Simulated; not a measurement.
HgPd (Potarite):

```
Hg Pd
1.0
     3.02600    0.00000    0.00000
     0.00000    3.02600    0.00000
     0.00000    0.00000    3.70200
Hg Pd
1 1
Direct
  0.00000 0.00000 0.00000
  0.50000 0.50000 0.50000
```

```yaml
Program: an electronic-structure code
Task: single point
Functional: PBE
Potentials_or_basis: built-in PAW
Cutoff: "420 eV (not typed: the program's choice for these potentials)"
k_mesh: 9 × 9 × 7
Occupations: fermi-dirac, width 0.05 eV
Spin: no spin polarisation
```

On this cell: pressure 8.3 GPa; largest force under 0.003 eV/Å; band gap on the k mesh none (metal or under the smearing width).

The same run follows on a disturbed copy (atoms moved at random, drawn with an rms of 0.05 Å):

```
CELL_PARAMETERS angstrom
3.02600 0.00000 0.00000
0.00000 3.02600 0.00000
0.00000 0.00000 3.70200
ATOMIC_POSITIONS crystal
Hg 0.00940 0.99761 0.00729
Pd 0.51049 0.50795 0.49088
```

Problem. What changes?

Solution. The energy (extrapolated to zero smearing) moves by +8.4 meV/atom; pressure 8.7 GPa; largest force 0.502 eV/Å; band gap on the k mesh none (metal or under the smearing width).

Forces in eV/Å, atoms in the order of the input:
```
Hg   0.015  0.145 -0.480
Pd  -0.015 -0.145  0.480
```

Stress tensor (GPa, compression positive):
```
 8.38  0.01 -0.03
 0.01  8.33 -0.24
-0.03 -0.24  9.25
```

Timing: of two timed runs behind this (PBE single point; inputs of 2 atoms), the shorter took 1.9 s of wall time and the longer 9.2 s, on 2 threads of Arm Neoverse V1. Launch command: `dft run input.yaml --threads 2 --pin off --max-ram 5120MiB --backend cpu --events-out ev --progress --plain --runs-dir out`. The hosts were shared with other jobs. The program was a development build.
